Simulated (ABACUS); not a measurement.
Input of an ABACUS 3.10.1 run:

Contents of INPUT:

```
INPUT_PARAMETERS
suffix              TaC
calculation         scf
basis_type          lcao
pseudo_dir          ./
orbital_dir         ./
symmetry            1
dft_functional      pbe
ecutwfc             100
pseudo_rcut         10
nspin               1
nbands              13
ks_solver           genelpa
smearing_method     fd
smearing_sigma      0.00367493
scf_thr             1e-07
scf_nmax            100
mixing_type         broyden
mixing_beta         0.7
cal_force           1
cal_stress          1
out_mul             1
```

File STRU:

```
ATOMIC_SPECIES
Ta 180.9479 Ta.upf
C 12.0110 C.upf

NUMERICAL_ORBITAL
Ta_confined-atom_7au_3s2p2d1f.orb
C_confined-atom_6au_2s2p1d.orb

LATTICE_CONSTANT
1.8897261246

LATTICE_VECTORS
0.0000000000 2.2230000000 2.2230000000
2.2230000000 0.0000000000 2.2230000000
2.2230000000 2.2230000000 0.0000000000

ATOMIC_POSITIONS
Direct

Ta
0.0
1
0.0000000000 0.0000000000 0.0000000000 1 1 1

C
0.0
1
0.5000000000 0.5000000000 0.5000000000 1 1 1
```

Contents of KPT:

```
K_POINTS
0
Gamma
10 10 10 0 0 0
```

Potentials or basis: PseudoDojo NC SR 0.4.1 PBE standard, DZP LCAO (the cutoffs set its grid).

Run with:

```console
$ OMP_NUM_THREADS=1 mpirun -np 4 abacus > log
```

Problem. What does it give for the Mulliken charges?

Solution. Ta +0.71; C -0.71 e.

Problem. Estimate the band gap on the k mesh.

Solution. None (metal or under the smearing width).

Caveat: the atomic orbitals were generated for these runs and aren't a published set; the basis of atomic orbitals isn't converged, which shifts pressures, moduli and gaps. Spin-orbit coupling is left out, which matters for the levels of Ta.

Cost: the PBE single point behind this (2 atoms in its input) needed 5.6 s on 4 MPI ranks of AMD EPYC 7B13 (Zen 3). The host was shared, so the time is rough.
